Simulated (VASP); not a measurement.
Runs of VASP 6.6.1 on MgO2. The structure is cubic, space group Pa-3 (No. 205). The conventional cell has a = 4.829 Å, b = 4.829 Å, c = 4.829 Å, α = 90.00°, β = 90.00°, γ = 90.00°. Mg (site symmetry -3) is surrounded by 6 O at 2.07 Å. O (site symmetry 3) has 1 O at 1.50 Å as nearest neighbours. The cell is a database's computed one.

| level | gap on the mesh (eV) | pressure (GPa) | relaxed volume (Å³/atom) | largest force (eV/Å) |
| --- | --- | --- | --- | --- |
| rev-vdW-DF2 | 3.82 | 0.0 | 9.53 | 0.01 |
| optPBE-vdW | 3.76 | 0.0 | (a) | 0.01 |
| vdW-DF2 | 3.48 | 0.0 | (c) | - |
| vdW-DF-cx | 3.87 | 0.0 | 9.51 | - |
| optB86b-vdW | (b) | -0.1 | 9.53 | 0.01 |

Alike in all rows: task relaxation of cell and atoms; potentials or basis VASP PAW PBE potentials, release 64 (Mg, O); no spin polarisation; cell relaxed; k mesh 6 × 6 × 6; cutoff (eV) 600; smearing fermi-dirac 0.05 eV.

Task: Fill in the values left out.

Result: (a) 9.73; (b) 3.84; (c) 9.97.

Caveats: the PAW data sets were made with another functional, which shifts forces and pressure a little.

A k mesh can miss the band edges.

Cost: 5 timed runs behind this (inputs of 12 atoms) needed 4.2 to 9.7 min of wall time each (median 7.3 min), on one MPI rank of Intel Xeon 6975P-C (Granite Rapids). For example: optB86b-vdW cell relaxation, 4.2 min; vdW-DF2 cell relaxation, 9.7 min. This isn't a like-for-like benchmark. The hosts were shared, so the times are rough.
